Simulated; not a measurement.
## Two runs on LuTe

The cell is the one relaxed in the Materials Project (mp-1254), not relaxed further here; entries there can be hypothetical. The listed cell was then made from it by scaling, straining or moving an atom.

First run: DFT, r2SCAN, all-electron LAPW, scalar-relativistic.

Command: `dft run input.yaml --threads 1 --pin off --max-ram 2048MiB --backend cpu --events-out ev --progress --plain --runs-dir out` The run took 39 s on 1 thread of Arm Neoverse V1 (shared host).

```yaml
crystal:
  lattice:
    - [0.0, 2.9460480619, 2.9460480619]
    - [2.9460480619, 0.0, 2.9460480619]
    - [2.9460480619, 2.9460480619, 0.0]
  atoms:
    - { symbol: Lu, position: [0.0, 0.0, 0.0] }
    - { symbol: Te, position: [0.5, 0.5, 0.5] }
kpoints:
  mp_grid: { grid: [12, 12, 12] }
scf:
  occupations: { method: fermi_dirac, width: 0.08 }
hamiltonian:
  xc: r2scan
  pseudopotentials: { kind: all_electron, lapw: { basis_error: 0.001 } }
output:
  forces: true
  stress: true
  eigenvalues: true
```

Result: converged; pressure 5.29 GPa; 11 SCF iterations.

No spin–orbit coupling, which matters for the heavy atoms here.

A second run of a changed input logged this at its end:

```
  E_electrostatic = -1202914.825339  (all electrons and nuclei)
  E_smearing   = -0.222481  (= −TS)
  E_closure    = 0.000000  (closes the sum)
  Σ components = -581182.432842   (vs F -581182.432842, Δ=0.00e0)
  Basis errors (estimates in eV, not in F): energy 7.9e-4 per atom: plane waves 7.4e-4 (5.7e-4 summed), levels above the bands 2.8e-63, relativity 7.2e-7, radial functions 5.1e-5, core shells 9.5e-7; eigenvalues (radial functions only) 8.8e-7; not estimated: angular momenta, meshes, grids; target (lapw.basis_error) 1.0e-3; muffin-tin radii Te 1.426 Å, Lu 1.520 Å
--- Forces (eV/Å), atoms counted from 1 ---
  atom   1  Lu     0.00000000     0.00000000     0.00000000
  atom   2  Te     0.00000000     0.00000000    -0.00000000
  max |Σ_I F_I| component: 6.55e-24 eV/Å
--- Stress (GPa, compression-positive) ---
       63.904247      -0.000000      -0.000000
       -0.000000      63.904247       0.000000
       -0.000000       0.000000      63.904247
  P = ⅓ Tr σ = 63.9042 GPa (639.042 kbar)
--- Band table (eV) ---
  k-point 0: bands = ["-174.8552", "-174.8552", "-174.8436", "-174.8436", "-174.8436", "-143.5553", "-92.4586", "-92.4586", "-92.4586", "-42.5586", "-17.9666", "-17.9666", "-17.9306", "-17.9306", "-17.9306", "-12.5795", "-12.5795", "-12.5795", "4.5331", "10.3859", "10.3859", "10.3859", "10.4244", "10.4486", "10.4486", "10.4486", "16.6709", "16.6709", "16.6709", "17.3239", "17.3239", "17.3239", "18.2515", "18.2515", "20.7063", "23.7043"]
```

Question: What was wrong with the input?

Answer: One k-point for a small cell, by this change (others could give a like log):
```diff
@@ -8,7 +8,8 @@
     - { symbol: Te, position: [0.5, 0.5, 0.5] }
 kpoints:
-  mp_grid: { grid: [12, 12, 12] }
+  mp_grid: { grid: [1, 1, 1] }
 scf:
   occupations: { method: fermi_dirac, width: 0.08 }
+  max_iter: 80
 hamiltonian:
   xc: r2scan
```
